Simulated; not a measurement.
Crystal: YbMn2Sb2.

```xyz
5
Lattice="4.5220 0.0000 0.0000 -2.2610 3.9162 0.0000 0.0000 0.0000 7.4390" Properties=species:S:1:pos:R:3 pbc="T T T"
Yb    0.0000    0.0000    0.0000
Sb    2.2610    1.3054    5.5049
Sb    0.0000    2.6108    1.9341
Mn    2.2610    1.3054    2.8268
Mn    0.0000    2.6108    4.6122
```

Base run:

```yaml
Program: an electronic-structure code
Functional: PBEsol
Potentials_or_basis: built-in PAW
Cutoff: "420 eV (not typed: the program's choice for these potentials)"
k_mesh: 7 × 7 × 4
Occupations: fermi-dirac, width 0.05 eV
Spin: collinear spin, antiferromagnetic start
Starting_moments: "[1.0, 0.0, 0.0, -4.0, 4.0] μB"
```

Its results: band gap on the k mesh none (metal or under the smearing width); pressure -5.0 GPa; largest force 0.099 eV/Å.

Problem. The run is repeated on the same cell with these changes: spin from collinear spin, antiferromagnetic start to no spin polarisation. What comes out?

Solution. Band gap on the k mesh none (metal or under the smearing width); pressure -14.3 GPa; largest force 1.359 eV/Å.

Caveats: without U or exact exchange the f levels are misplaced, which can close gaps and shift moments and volumes; the PAW data sets come from PBE, with cores solved anew for the run's functional, which leaves a small shift of forces and pressure; spin-orbit coupling is left out, which moves the levels of the heavy elements (some runs); forces of over 1 eV/Å show positions far from the minimum, so gaps and moduli don't describe the material at rest (some runs).

Time and hardware: of two timed runs behind this (PBEsol single point; inputs of 5 atoms), the shorter took 21 s of wall time and the longer 76 s, on one thread of Intel Xeon at 2.3 GHz. Launch command: `dft run input.yaml --threads 1 --pin off --max-ram 3584MiB --backend cpu --events-out ev --progress --plain --runs-dir out`. The hosts were shared, and the program was a development build.
